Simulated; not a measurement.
## LiCa4B3N6: reading a single point

```
CELL_PARAMETERS angstrom
-3.55357 3.55357 3.55357
3.55357 -3.55357 3.55357
3.55357 3.55357 -3.55357
ATOMIC_POSITIONS crystal
B 0.00000 0.50000 0.50000
B 0.50000 0.00000 0.50000
B 0.50000 0.50000 0.00000
Li 0.00000 0.00000 0.00000
Ca 0.50000 0.50000 0.50000
Ca 0.50000 0.00000 0.00000
Ca 0.00000 0.00000 0.50000
Ca 0.00000 0.50000 0.00000
N 0.00000 0.31300 0.31300
N 0.31300 0.00000 0.31300
N 0.00000 0.68700 0.68700
N 0.68700 0.00000 0.68700
N 0.31300 0.31300 0.00000
N 0.68700 0.68700 0.00000
```

Method: r2SCAN, no spin polarisation; PAW, plane waves to 500 eV, 5×5×5 Γ-centred mesh, fermi-dirac occupations (width 0.0206 eV), atoms fixed.

Metal or insulator? Give the gap.

The gap is 2.71 eV, indirect (the least direct gap found is 3.50 eV). A semilocal functional usually gives too small a gap.

Where is the largest force?

The largest is on N9 (and as large on other atoms): 0.28 eV/Å, components (-0.28, 0.00, 0.00). It makes 180° with the line to a nearest neighbour, B1 at 1.33 Å, pointing away from it.

What is the formation energy?

-1.34 eV an atom against the elements' usual phases (free molecules for gases, crystals otherwise, with no correction for O₂ or N₂), so it is bound against them; other compounds may still compete. Relaxing would lower it.

What is the character of the valence top and the conduction bottom?

Within 0.7 eV of the edges, the states project mainly on N p (92 %) below the gap and on Ca s (56 %) and N s (19 %) above it.

Is the cell too large or too small?

The pressure is -0.4 GPa (compression positive), so with the atoms held at these fractions the cell is close to zero pressure.

Give the Bader charges.

Bader charges in e: Li +0.90, Ca +1.54, B +2.10, N -2.23. In the mean B gives up most and N takes most.

Origin: a database entry at a rescaled volume.

The run behind this (14 atoms in its input) took 2.2 min (wall time) on one thread (processor not recorded). The program was a development build.
